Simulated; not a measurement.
Au: the effect of target pressure

The system is Au.

```
Au
1.0
     2.90000    0.00000    0.00000
    -1.45000    2.51147    0.00000
     0.00000    0.00000    4.88000
Au
2
Direct
  0.66667 0.33333 0.25000
  0.33333 0.66667 0.75000
```

This isn't the form of Au at room conditions, which is fcc.

Alike in all runs:

```yaml
Program: an electronic-structure code
Task: relaxation of cell and atoms
Functional: PBEsol
Potentials_or_basis: built-in PAW
Cutoff: "420 eV (not typed: the program's choice for these potentials)"
k_mesh: 11 × 11 × 6
Occupations: fermi-dirac, width 0.05 eV
Spin: no spin polarisation
```

Each run relaxes the cell or the atoms first.

Problem. One run gave: relaxed volume 15.06 Å³/atom. Which target pressure did it use?
A. 30 GPa
B. 10 GPa
C. 5 GPa
D. 2 GPa
E. 0 GPa

Solution. A.

```csv
target pressure,relaxed volume (Å³/atom)
0 GPa,17.02
2 GPa,16.83
5 GPa,16.57
10 GPa,16.19
20 GPa,15.56
30 GPa,15.06
```

Caveats: the plane-wave basis is chosen anew once the cell has moved, so the energies of steps on either side of that aren't comparable; the PAW data sets come from PBE, with cores solved anew for the run's functional, which leaves a small shift of forces and pressure; the volume moved by over 15 % (some runs).

Run times: 6 timed runs behind this (PBEsol cell relaxation; inputs of 2 atoms) needed 8.2 to 9.6 s of wall time each (median 9.1 s), on 2 threads of Arm Neoverse V2. Launch command: `dft run input.yaml --threads 2 --pin off --max-ram 5632MiB --backend cpu --events-out ev --progress --plain --runs-dir out`. The hosts were shared, so the times are rough. The program was a development build.
